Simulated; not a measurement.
Si₃N₄ polymorphs, one row open

All numbers below come from an electronic-structure code, DFT PBE, scalar-relativistic, plane waves, PAW. Settings: cutoff 420 eV, Γ-centred meshes spaced at most about 0.3 Å⁻¹ (2π included), Gaussian smearing. No spin polarisation.

All energies are static (0 K, no zero-point motion). Rows are sorted by volume; energies count from the lowest form computed. Coordination counts N atoms around Si (those within 1.25 times the shortest such distance or 1.15 times the sum of covalent radii; a slash parts the counts of unlike sites). The table shows 5 of 6 forms computed.

| row | form | source | atoms | coordination | V (Å³/atom) | gap on mesh (eV) | ΔE (meV/atom) |
| --- | --- | --- | --- | --- | --- | --- | --- |
| 1 | Fd-3m | COD, maybe predicted | 14 | Si 4/6 | 8.4 | 3.34 | ? |
| 2 | I-43d | COD | 14 | Si 4 | 9.8 | 4.11 | 99 |
| 3 | P-43m | invented | 7 | Si 4 | 10.1 | 2.73 | 243 |
| 4 | R3 | invented | 7 | Si 4 | 10.4 | 3.80 | 384 |
| 5 | P6_3/m | COD | 14 | Si 4 | 10.6 | 4.27 | 0 |

The cell of row 1:

Space group Fd-3m:1 (No. 227). a = 7.789 Å, b = 7.789 Å, c = 7.789 Å, α = 90.00°, β = 90.00°, γ = 90.00°
```tsv
atom	site	symmetry	x	y	z
Si	8b	-43m	0.2500	0.7500	0.2500
Si	16c	.-3m	0.6250	0.8750	0.3750
N	32e	.3m	0.1325	0.3675	0.1325
```

Question: Estimate the missing energy, and say where the row ranks.

Answer: 144 meV/atom, which puts it above row 2 and below row 3. Counting N atoms around Si, row 1 has Si 4/6 and the lowest form (row 5) has Si 4.

The lowest form is a structure that the Crystallography Open Database (COD) lists.

Kohn–Sham gaps at this level usually fall short of measured ones. Cells relaxed within their symmetry can be saddle points. Some structure types and database cells were kept out of the candidates from the start, so a known form may be missing.
